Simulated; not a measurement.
Crystal: TlIO3.

```
Tl I O
1.0
     3.15079    1.81911    2.65543
    -3.15079    1.81911    2.65543
     0.00000   -3.63822    2.65543
Tl I O
1 1 3
Cartesian
  0.0000 0.0000 0.0697
  0.0000 0.0000 3.9980
  0.0000 -1.6059 4.8517
  -1.3907 0.8029 4.8517
  1.3907 0.8029 4.8517
```

The cell comes from a database or a generator and needn't be the stable form of this composition.

Base run:

```yaml
Program: an electronic-structure code
Functional: PBEsol
Potentials_or_basis: built-in PAW
Cutoff: "420 eV (not typed: the program's choice for these potentials)"
k_mesh: 6 × 6 × 6
Occupations: fermi-dirac, width 0.05 eV
Spin: spin-orbit coupling, no magnetisation
```

Its results: band gap on the k mesh 2.51 eV, indirect (least direct gap 2.53 eV); pressure 0.7 GPa; largest force 0.699 eV/Å.

The run is repeated on the same cell with these changes: spin from spin-orbit coupling, no magnetisation to no spin polarisation; potential files from those of the base run to others of the same set. What comes out?

Band gap on the k mesh 2.72 eV, direct; pressure 0.7 GPa; largest force 0.652 eV/Å.

Spin-orbit coupling splits the band edges, which narrows the gap.

Caveats: the PAW data sets come from PBE, with cores solved anew for the run's functional, which leaves a small shift of forces and pressure; the k mesh misses the band edges, so the gap on the mesh is wider than the one along the path (some runs); spin-orbit coupling is left out, which as a rule narrows the gap of such compounds by several tenths of an eV (some runs).

Wall-clock times with 5 atoms in the input: PBEsol band structure, 27 s; PBEsol band structure with spin-orbit coupling, 99 s. They ran on 2 threads of Arm Neoverse V2. Launch command: `dft run input.yaml --threads 2 --pin off --max-ram 5632MiB --backend cpu --events-out ev --progress --plain --runs-dir out`. The times give a sense of scale, and aren't a controlled comparison. The hosts were shared with other jobs. The program was a development build.
